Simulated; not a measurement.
Set up this calculation, as the native input.

| Quantity | Value |
| --- | --- |
| Task | band structure |
| Functional | PBE |
| Potentials or basis | all-electron LAPW, scalar-relativistic |
| Cutoff | 131 eV (chosen from the basis error) |
| Basis error allowed | 0.001 eV/atom |
| k mesh | 7 × 7 × 7 |
| Occupations | fermi-dirac, width 0.05 eV |
| Spin | no spin polarisation |

RbAu:

```
CELL_PARAMETERS angstrom
4.09800 0.00000 0.00000
0.00000 4.09800 0.00000
0.00000 0.00000 4.09800
ATOMIC_POSITIONS crystal
Au 0.00000 0.00000 0.00000
Rb 0.50000 0.50000 0.50000
```

The input as run:

input.yaml

```yaml
crystal:
  lattice:
    - [4.098, 0.0, 0.0]
    - [0.0, 4.098, 0.0]
    - [0.0, 0.0, 4.098]
  atoms:
    - { symbol: Au, position: [0.0, 0.0, 0.0] }
    - { symbol: Rb, position: [0.5, 0.5, 0.5] }
kpoints:
  mp_grid: { grid: [7, 7, 7] }
  band_path:
    path:
      - [0.0, 0.0, 0.0]
      - [0.0, 0.5, 0.0]
      - [0.5, 0.5, 0.0]
      - [0.0, 0.0, 0.0]
      - [0.5, 0.5, 0.5]
      - [0.0, 0.5, 0.0]
    npoints: 10
scf:
  occupations: { method: fermi_dirac, width: 0.05 }
hamiltonian:
  xc: pbe
  pseudopotentials: { kind: all_electron, lapw: { basis_error: 0.001 } }
output:
  forces: true
  stress: true
  eigenvalues: true
```

Potentials or basis: all-electron LAPW, scalar-relativistic.

Launch:

```console
$ dft run input.yaml --threads 1 --pin off --max-ram 3072MiB --backend cpu --events-out ev --progress --plain --runs-dir out
```

It gave:

```json
{
  "Pressure": "1.0 GPa",
  "Band gap along the path": "0.23 eV, indirect (least direct gap 1.63 eV)"
}
```

Caveat: spin-orbit coupling is left out, which moves the levels of the heavy elements.

It took 15 s on 1 thread of Intel(R) Xeon(R) Processor @ 2.70GHz, with other jobs on the host, peak memory 0.3 GiB.
